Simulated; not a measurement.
The cell is COD entry 2310893, as deposited and not checked against the literature; nothing was relaxed. The listed cell was then made from it by scaling, straining or moving an atom.

YRh: DFT, PBE, PAW with the program's default frozen-core files, scalar-relativistic. What sets it apart from a plain run of this crystal: volume scaled by 0.96.

Command: `dft run input.yaml --threads 1 --pin off --max-ram 2048MiB --backend cpu --events-out ev --progress --plain --runs-dir out` The run took 3.6 s on 1 thread of Arm Neoverse V2, on a shared host, peak memory 0.38 GiB.

```yaml
crystal:
  lattice:
    - [3.3609538149, 0.0, 0.0]
    - [0.0, 3.3609538149, 0.0]
    - [0.0, 0.0, 3.3609538149]
  atoms:
    - { symbol: "Y", position: [0.5, 0.5, 0.5] }
    - { symbol: Rh, position: [0.0, 0.0, 0.0] }
kpoints:
  mp_grid: { grid: [11, 11, 11] }
scf:
  occupations: { method: fermi_dirac, width: 0.05 }
hamiltonian:
  xc: pbe
  pseudopotentials: { kind: paw }
output:
  forces: true
  stress: true
  eigenvalues: true
  efg: { contact_densities: true }
  write_density: true
  write_potential: true
  elf: true
  volumetric_format: npy
```

Output (standing set-up lines are left out):

```
Crystal: 2 atoms, lattice volume = 37.965 Å³
Basis set: ecut = 420 eV, 739 PW (Γ), exchange–correlation on 48×48×48 points (8 copies of the dense FFT grid, shifted against one another)
SCF iter   1: F=—  HF=-10253.176393 eV  |F-HF|=—  |Δ(HF+E_count)|=         —  Δρ=9.28e-4  dr2=1.58e-4  ethr=1.77e-3  ⟨swp⟩=4.7  Hψ=4219  notcnv=0
preconditioner: auto → none  [metal: Δε(μ)=0.076 eV  Ē_g=11.626 eV  σ=0.050 eV  W_gap=0.33  n_scr=6 (ndim 8)  ℏωp=25.6 eV  f_vac=0.000  D(μ)=0.55/eV (n_scr^D=0)  sad-step TF]
SCF iter   2: F=—  HF=-10253.177850 eV  |F-HF|=—  |Δ(HF+E_count)|=   1.46e-3  Δρ=5.09e-4  dr2=5.22e-5  ethr=5.63e-7  ⟨swp⟩=2.8  Hψ=2406  notcnv=0
SCF iter   3: F=—  HF=-10253.177888 eV  |F-HF|=—  |Δ(HF+E_count)|=   3.86e-5  Δρ=1.32e-4  dr2=1.11e-5  ethr=1.87e-7  ⟨swp⟩=2.0  Hψ=1521  notcnv=0
SCF iter   4: F=—  HF=-10253.177887 eV  |F-HF|=—  |Δ(HF+E_count)|=   1.30e-6  Δρ=5.16e-5  dr2=1.97e-6  ethr=3.98e-8  ⟨swp⟩=1.0  Hψ=1008  notcnv=0
iter 5 did not close the SCF: its close was put off for the readings that it lacked (scf_convergence_deferred on its scf_iter line)
SCF iter   5: F=-10253.177887 eV  HF=-10253.177887 eV  |F-HF|=4.93e-9  |Δ(HF+E_count)|=   2.44e-7  Δρ=4.71e-6  dr2=7.09e-9  ethr=7.05e-9  ⟨swp⟩=1.9  Hψ=1106  notcnv=0
SCF iter   6: F=-10253.177887 eV  HF=-10253.177887 eV  |F-HF|=2.64e-9  |Δ(HF+E_count)|=   1.05e-9  Δρ=2.40e-6  dr2=3.16e-9  ethr=2.53e-11  ⟨swp⟩=5.0  Hψ=5606  notcnv=0
SCF 1 converged in 6 iterations: F = -10253.177887 eV  dr2 = 3.16e-9
  greatest PAW one-centre occupation: 1.000 electrons in one spin orbital (limit 2), on the Rh atom at site 1 (counted from 0), in its partial waves of l = 0
SCF converged after 6 iterations
Free energy (F): -10253.177887 eV
Harris-Foulkes:  -10253.177887 eV  (|F-HF|=2.64e-9)
Internal energy: -10253.173114 eV  (E = F + TS)
E sigma→0 (E₀):  -10253.175500 eV
Entropy (-TS):   -0.004773 eV (-2.387 meV/atom)
Fermi energy:    16.464879 eV
--- Per-component energies (eV) ---
  E_band       = -218.487408
  E_kinetic    = 884.932199
  E_local      = -2496.140450  (includes V_loc(G=0)·N_el)
  E_nonlocal   = 407.473785
  E_hartree    = 896.519348
  E_xc         = -397.567294
  E_vxc        = -480.703635  (∫ρ·V_xc dr)
  E_paw        = -6413.895689  (= ΣΔE_a)
  E_vpaw       = -327.086014  (= ΣTr[D̂ρ^β])
  E_aug_tail   = 0.000892  (compensation charges beyond the density's cutoff)
  E_ewald      = -3134.495905
  E_smearing   = -0.004773  (= −TS)
  E_closure    = -0.000000  (closes the sum)
  Σ components = -10253.177887   (vs F -10253.177887, Δ=0.00e0)
--- Forces (eV/Å), atoms counted from 1 ---
  atom   1  Y      0.00000000    -0.00000000     0.00000000
  atom   2  Rh    -0.00000000     0.00000000     0.00000000
  max |Σ_I F_I| component: 1.47e-29 eV/Å
--- Stress (GPa, compression-positive) ---
        8.037568       0.000000       0.000000
        0.000000       8.037568       0.000000
        0.000000       0.000000       8.037568
  P = ⅓ Tr σ = 8.0376 GPa (80.376 kbar)
--- PAW observables at the nuclei: V_zz in 10²¹ V/m², potentials from the cell's mean, atoms counted from 1 ---
  atom   1  Y  V_zz =    +0.000000   η = 0.0000   by run symmetry: forbidden
            electrostatic potential = -5722.996323 V   contact ρ = 443911.040764 e/Å³
  atom   2  Rh V_zz =    -0.000000   η = 0.0000   by run symmetry: forbidden
            electrostatic potential = -7024.210483 V   contact ρ = 789896.134105 e/Å³
--- Band table (eV; the first three rows and the last of 56) ---
  k-point 0: bands = ["-61.6295", "-29.5447", "-29.5447", "-29.5447", "-25.6216", "-5.4282", "-5.4282", "-5.4282", "10.4598", "12.3091", "12.3091", "14.6784", "14.6784", "14.6784", "18.7202", "18.7202", "22.5734", "22.5734"]
  k-point 1: bands = ["-61.6293", "-29.5484", "-29.5444", "-29.5444", "-25.6162", "-5.4819", "-5.4256", "-5.4256", "10.6262", "12.3718", "12.4234", "14.6628", "14.6628", "14.7045", "18.5798", "18.7702", "21.8721", "21.8721"]
  k-point 2: bands = ["-61.6289", "-29.5581", "-29.5437", "-29.5437", "-25.6018", "-5.6229", "-5.4187", "-5.4187", "11.1009", "12.5522", "12.7347", "14.6249", "14.6249", "14.7761", "18.1960", "18.8308", "20.7973", "20.7973"]
  k-point 55: bands = ["-61.6244", "-29.5730", "-29.5730", "-29.5730", "-25.4728", "-5.8944", "-5.8944", "-5.8927", "13.8023", "13.9173", "13.9173", "15.1210", "15.1210", "15.3133", "16.0928", "16.0928", "21.9778", "23.1690"]
```
